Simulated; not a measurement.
input.yaml

```yaml
crystal:
  lattice:
    - [4.4928955457, 0.0, 0.0]
    - [0.0, 4.4928955457, 0.0]
    - [0.0, 0.0, 4.4928955457]
  atoms:
    - { symbol: Rb, position: [0.0, 0.0, 0.0] }
    - { symbol: Cd, position: [0.5, 0.5, 0.5] }
    - { symbol: F, position: [0.0, 0.5, 0.5] }
    - { symbol: F, position: [0.5, 0.0, 0.5] }
    - { symbol: F, position: [0.5, 0.5, 0.0] }
basis:
  ecutwfc: 420
kpoints:
  mp_grid: { grid: [6, 6, 6] }
hamiltonian:
  xc: pbe
scf:
  occupations: { method: gaussian, width: 0.02 }
output:
  forces: false
  stress: false
  eigenvalues: true
  eigenstates:
    kpoints:
      - [0.5, 0.5, 0.5]
      - [0.514301331, 0.5, 0.5]
      - [0.485698669, 0.5, 0.5]
      - [0.5, 0.514301331, 0.5]
      - [0.5, 0.485698669, 0.5]
      - [0.5, 0.5, 0.514301331]
      - [0.5, 0.5, 0.485698669]
      - [0.510112568, 0.510112568, 0.5]
      - [0.489887432, 0.489887432, 0.5]
      - [0.510112568, 0.5, 0.510112568]
      - [0.489887432, 0.5, 0.489887432]
      - [0.5, 0.510112568, 0.510112568]
      - [0.5, 0.489887432, 0.489887432]
      - [0.508256877, 0.508256877, 0.508256877]
      - [0.491743123, 0.491743123, 0.491743123]
      - [0.0, 0.0, 0.0]
      - [0.014301331, 0.0, 0.0]
      - [-0.014301331, 0.0, 0.0]
      - [0.0, 0.014301331, 0.0]
      - [0.0, -0.014301331, 0.0]
      - [0.0, 0.0, 0.014301331]
      - [0.0, 0.0, -0.014301331]
      - [0.010112568, 0.010112568, 0.0]
      - [-0.010112568, -0.010112568, 0.0]
      - [0.010112568, 0.0, 0.010112568]
      - [-0.010112568, 0.0, -0.010112568]
      - [0.0, 0.010112568, 0.010112568]
      - [0.0, -0.010112568, -0.010112568]
      - [0.008256877, 0.008256877, 0.008256877]
      - [-0.008256877, -0.008256877, -0.008256877]
    e_range: [-4.651928, 4.651928]
magnetization:
  noncollinear: true
  spin_orbit: true
checkpoint:
  read: start.run
  write: ck
  compress: false
  write_wavefunctions: false
  write_every: 100000
```

Launched with
```bash
dft run input.yaml --threads 1 --pin off --max-ram 2560MiB --backend cpu --events-out ev --progress --plain --runs-dir out
```

Level of theory: DFT PBE, spin-orbit coupling, plane waves, PAW.

Abridged output (iterations and final results):

```
SCF iter   1: F=—  HF=-13953.972586 eV  |F-HF|=—  |Δ(HF+E_count)|=         —  Δρ=1.85e-5  dr2=1.45e-7  dr2_m=0.00e0 (ungated) ethr=3.95e-7  |M|=0.00e0 ∫|m|=0.00e0 μB  |m|>n=0.0e0 m-floor=0.0e0 τ_xc=0.0e0  β_m=0.30  ⟨swp⟩=3.0  Hψ=4639  notcnv=0
spin=Noncollinear: Resta preconditioning applied to the charge; magnetization (m_x, m_y, m_z) channels mix plain (no charge-response kernel on spin).
SCF iter   2: F=—  HF=-13953.972606 eV  |F-HF|=—  |Δ(HF+E_count)|=   2.08e-5  Δρ=1.05e-5  dr2=2.78e-8  dr2_m=0.00e0 (ungated) ethr=2.00e-10  |M|=0.00e0 ∫|m|=0.00e0 μB  |m|>n=0.0e0 m-floor=0.0e0 τ_xc=0.0e0  β_m=0.39  ⟨swp⟩=2.6  Hψ=2277  notcnv=0
SCF iter   3: F=-13953.972607 eV  HF=-13953.972606 eV  |F-HF|=1.47e-8  |Δ(HF+E_count)|=   3.88e-8  Δρ=5.63e-6  dr2=8.37e-9  dr2_m=0.00e0 (ungated) ethr=5.56e-11  |M|=0.00e0 ∫|m|=0.00e0 μB  |m|>n=0.0e0 m-floor=0.0e0 τ_xc=0.0e0  ⟨swp⟩=1.0  Hψ=1413  notcnv=0
SCF 1 converged in 3 iterations: F = -13953.972607 eV  dr2 = 8.37e-9
SCF converged after 3 iterations
Magnetization: |M| = 0.0000 μB, M = (+0.0000, +0.0000, +0.0000) μB
Absolute magnetization: 0.0000 μB (∫|m|)
  site 0: m = (+0.0000, +0.0000, +0.0000) μB, |m| = 0.0000 μB  (R = 1.31 Å)
  site 1: m = (+0.0000, +0.0000, +0.0000) μB, |m| = 0.0000 μB  (R = 0.93 Å)
  site 2: m = (+0.0000, +0.0000, +0.0000) μB, |m| = 0.0000 μB  (R = 0.93 Å)
  site 3: m = (+0.0000, +0.0000, +0.0000) μB, |m| = 0.0000 μB  (R = 0.93 Å)
  site 4: m = (+0.0000, +0.0000, +0.0000) μB, |m| = 0.0000 μB  (R = 0.93 Å)
Free energy (F): -13953.972607 eV
Harris-Foulkes:  -13953.972606 eV  (|F-HF|=1.47e-8)
Internal energy: -13953.972607 eV  (E = F + TS)
E sigma→0 (E₀):  -13953.972607 eV
Fermi energy:    5.305790 eV
--- Per-component energies (eV) ---
  E_band       = -671.420815
  E_kinetic    = 1316.753283
  E_local      = -6568.261204  (includes V_loc(G=0)·N_el)
  E_nonlocal   = 428.383916
  E_hartree    = 2797.952294
  E_xc         = -546.601391
  E_vxc        = -665.042176  (∫ρ·V_xc dr)
  E_paw        = -7307.781490  (= ΣΔE_a)
  E_vpaw       = -779.164222  (= ΣTr[D̂ρ^β])
  E_aug_tail   = 0.006195  (compensation charges beyond the density's cutoff)
  E_ewald      = -4074.424209
  E_smearing   =  0.000000  (= −TS)
--- Band table (eV; the first three rows and the last of 20) ---
  k-point 0: bands = ["-95.2028", "-95.2028", "-60.3494", "-60.3494", "-54.5472", "-54.5472", "-54.5472", "-54.5472", "-20.0336", "-20.0336", "-16.7076", "-16.7076", "-16.4735", "-16.4735", "-16.4735", "-16.4735", "-4.7016", "-4.7016", "-3.8352", "-3.8352", "-3.8352", "-3.8352", "-1.5758", "-1.5758", "-1.5758", "-1.5758", "-0.9866", "-0.9866", "-0.7258", "-0.7258", "-0.7258", "-0.7258", "0.8270", "0.8270", "0.9024", "0.9024", "0.9024", "0.9024", "2.3135", "2.3135", "2.3135", "2.3135", "2.3422", "2.3422", "2.3770", "2.3770", "2.4530", "2.4530", "2.4530", "2.4530", "6.8817", "6.8817", "12.0598", "12.0598", "12.0598", "12.0598", "12.6550", "12.6550", "14.5294", "14.5294"]
  k-point 1: bands = ["-95.2028", "-95.2028", "-60.3494", "-60.3494", "-54.5472", "-54.5472", "-54.5472", "-54.5472", "-20.0298", "-20.0298", "-16.6929", "-16.6929", "-16.4770", "-16.4770", "-16.4730", "-16.4730", "-4.7007", "-4.7007", "-3.8404", "-3.8404", "-3.8264", "-3.8264", "-1.6998", "-1.6998", "-1.5826", "-1.5826", "-1.0743", "-1.0743", "-1.0105", "-1.0105", "-0.7281", "-0.7281", "0.8695", "0.8695", "0.9186", "0.9186", "1.2533", "1.2533", "2.2883", "2.2883", "2.3037", "2.3037", "2.3306", "2.3306", "2.3430", "2.3430", "2.4122", "2.4122", "2.4580", "2.4580", "7.3339", "7.3339", "12.1202", "12.1202", "12.2344", "12.2344", "12.8345", "12.8345", "14.2848", "14.2848"]
  k-point 2: bands = ["-95.2028", "-95.2028", "-60.3494", "-60.3494", "-54.5473", "-54.5473", "-54.5472", "-54.5472", "-20.0221", "-20.0221", "-16.6641", "-16.6641", "-16.4833", "-16.4833", "-16.4718", "-16.4718", "-4.6994", "-4.6994", "-3.8498", "-3.8498", "-3.8085", "-3.8085", "-2.0737", "-2.0737", "-1.5975", "-1.5975", "-1.3647", "-1.3647", "-1.0546", "-1.0546", "-0.7312", "-0.7312", "0.9063", "0.9063", "0.9432", "0.9432", "1.6916", "1.6916", "2.1621", "2.1621", "2.2296", "2.2296", "2.3070", "2.3070", "2.3335", "2.3335", "2.4355", "2.4355", "2.4940", "2.4940", "8.4259", "8.4259", "11.5814", "11.5814", "12.6112", "12.6112", "13.9253", "13.9253", "13.9818", "13.9818"]
  k-point 19: bands = ["-95.2028", "-95.2028", "-60.3494", "-60.3494", "-54.5474", "-54.5474", "-54.5474", "-54.5474", "-20.0007", "-20.0007", "-16.4946", "-16.4946", "-16.4863", "-16.4863", "-16.4863", "-16.4863", "-4.8426", "-4.8426", "-4.0244", "-4.0244", "-4.0244", "-4.0244", "-2.4620", "-2.4620", "-2.4620", "-2.4620", "-1.5316", "-1.5316", "-1.5316", "-1.5316", "-1.2746", "-1.2746", "-0.8001", "-0.8001", "2.2755", "2.2755", "2.2755", "2.2755", "2.3209", "2.3209", "2.6754", "2.6754", "2.7065", "2.7065", "2.7065", "2.7065", "3.7298", "3.7298", "3.7298", "3.7298", "11.3154", "11.3154", "11.4948", "11.4948", "11.4948", "11.4948", "12.1320", "12.1320", "14.8147", "14.8147"]
```

The calculation finished and met its thresholds.

It took 59 s on 1 thread of Arm Neoverse V1, on a shared host, peak memory 0.5 GiB.

The run starts from the saved density of an earlier one, so iterations and time are fewer than from atoms.